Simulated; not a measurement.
MnN:

```
Mn N
1.0
     0.00000    2.11547    2.11547
     2.11547    0.00000    2.11547
     2.11547    2.11547    0.00000
Mn N
1 1
Direct
  0.00000 0.00000 0.00000
  0.75000 0.75000 0.75000
```

Measurements of this composition are mostly on another form, of space group No. 139.

Base run:

* Program: an electronic-structure code
* Functional: PBE
* Potentials or basis: built-in PAW
* Cutoff: 420 eV (not typed: the program's choice for these potentials)
* k mesh: 8 × 8 × 8
* Occupations: fermi-dirac, width 0.05 eV
* Spin: collinear spin, ferromagnetic start
* Starting moments: [4.0, 0.0] μB
* Hubbard terms: Mn d U = 3 eV

Its results: band gap on the k mesh none (metal or under the smearing width); pressure 47.1 GPa; net moment 3.00 μB per cell; site moments Mn +2.60; N -0.14 μB.

Q: The run is repeated on the same cell with these changes: hubbard terms from Mn d U = 3 eV to Mn d U = 5 eV. What comes out?

A: Band gap on the k mesh none (metal or under the smearing width); pressure 73.8 GPa; net moment 3.71 μB per cell; site moments Mn +3.14; N -0.18 μB.

Caveats: the magnetic or orbital state may not be the lowest; the pressure on the cell as given is tens of GPa; a cell with one magnetic atom can't hold antiferromagnetic order, which such compounds often take.

Time and hardware: of two timed runs behind this (PBE+U single point; inputs of 2 atoms), the shorter needed 2.4 s of wall time and the longer 2.5 s, on 2 threads of Arm Neoverse V2. Launch command: `dft run input.yaml --threads 2 --pin off --max-ram 5632MiB --backend cpu --events-out ev --progress --plain --runs-dir out`. The hosts were shared with other jobs. The program was a development build.
